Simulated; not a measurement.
## Cu2O (Cuprite): equation of state with r2SCAN+D3(BJ)

**Experimental background.**

“Phonons, Nature of Bonding and Their Relation to Anomalous Thermal Expansion Behavior of M2O (M=Au, Ag, Cu)”, 2013, arxiv:1311.4701 quotes, for a bulk crystal of Cu2O: bulk modulus 112 GPa.

The system is Cu2O (Cuprite).

```xyz
6
Lattice="4.2600 0.0000 0.0000 0.0000 4.2600 0.0000 0.0000 0.0000 4.2600" Properties=species:S:1:pos:R:3 pbc="T T T"
Cu    3.1950    1.0650    3.1950
Cu    3.1950    3.1950    1.0650
Cu    1.0650    3.1950    3.1950
Cu    1.0650    1.0650    1.0650
O     2.1300    2.1300    2.1300
O     0.0000    0.0000    0.0000
```

- Program: an electronic-structure code
- Task: equation of state
- Functional: r2SCAN
- Dispersion: D3(BJ)
- Potentials or basis: built-in PAW
- Cutoff: 500 eV
- Density cutoff: 2000 eV
- k mesh: 6 × 6 × 6
- Occupations: fermi-dirac, width 0.05 eV
- Spin: no spin polarisation

| Item | Value |
| --- | --- |
| Equilibrium volume | 12.57 Å³/atom |
| Bulk modulus | 132 GPa |
| Pressure derivative of the bulk modulus | 4.7 |

Energy against volume, from the lowest point:
| volume (Å³/atom) | energy (meV/atom) |
| --- | --- |
| 12.112 | 7.29 |
| 12.369 | 1.27 |
| 12.627 | 0.00 |
| 12.885 | 3.02 |
| 13.142 | 9.84 |
| 13.400 | 20.00 |
| 13.658 | 33.20 |

All runs of the series together: 47 s on 2 threads of Arm Neoverse V1, with other jobs on the host.

A measured bulk modulus of Cu2O is 112 GPa (quoted in “Phonons, Nature of Bonding and Their Relation to Anomalous Thermal Expansion Behavior of M2O (M=Au, Ag, Cu)”, 2013, arxiv:1311.4701); the calculated 132 GPa misses it by +18.3 %. The fit is for a static lattice scaled at fixed shape and fixed fractional positions.

Caveat: the PAW data sets were made with another functional, which shifts forces and pressure a little; the run has no spin polarisation.
